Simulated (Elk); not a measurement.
# Doping CdSe through the nuclear charge of Cd

The nuclei carry fractional charges, and the cell as many electrons: an alchemical model of alloying.

The cell is held:

```
cell (Å)
  0.0000 3.0703 3.0703
  3.0703 0.0000 3.0703
  3.0703 3.0703 0.0000
atom  nuclear charge  fractional position
  1  48.00  0.0000 0.0000 0.0000
  2  34.00  0.2500 0.2500 0.2500
```

The cell is Materials Project entry mp-2691, used as a structure alone.

All numbers are PBE results (scalar-relativistic) from Elk 11.2.3 (with local patches), with a Γ-centred 9×9×9 k mesh, Fermi–Dirac smearing of 0.054 eV, R·Kmax = 7.5, lmax = 8, sphere radii Cd 2.48, Se 2.29 bohr, no spin polarisation. Methods: all-electron APW+lo with Dirac cores.

The Elk basis is close to the shipped one, so empty levels can be off by a tenth of an eV or more.

Atom 1 changes charge, and the electrons follow. A fractional atom takes the basis of the next heavier element. The Se 3p3/2 level counts as depth below the Fermi level (valence top where gapped). N(EF) comes from the interpolated density of states, gaps from the mesh and a band path.

```tsv
charges	gap (eV)	N(EF), interpolated DOS (states/eV/atom)	sphere electrons − Z, atom 1	interstitial electrons	Se 3p3/2 (eV)
48.00 (Cd)	0.54	0	-1.627	3.436	144.51
48.10 (Cd–In)	0.00	0.10	-1.653	3.457	146.63
48.40 (Cd–In)	0.00	0.33	-1.724	3.521	146.85
48.49 (Cd–In)	0.00	0.35	-1.744	3.540	?
host + 0.49 e on a uniform background	0.00	0.36	-1.512	3.729	147.09
```

(1) What belongs in the row "48.49 (Cd–In)", column "Se 3p3/2 (eV)"?

Results:

(1) 146.82.

Timing: 5 timed runs behind this (inputs of 2 atoms) took 43 to 47 s of wall time each (median 45 s), on one thread of Arm Neoverse V1. Launch command: `OMP_NUM_THREADS=1 elk`. The machines were shared with other jobs, which can slow a run.
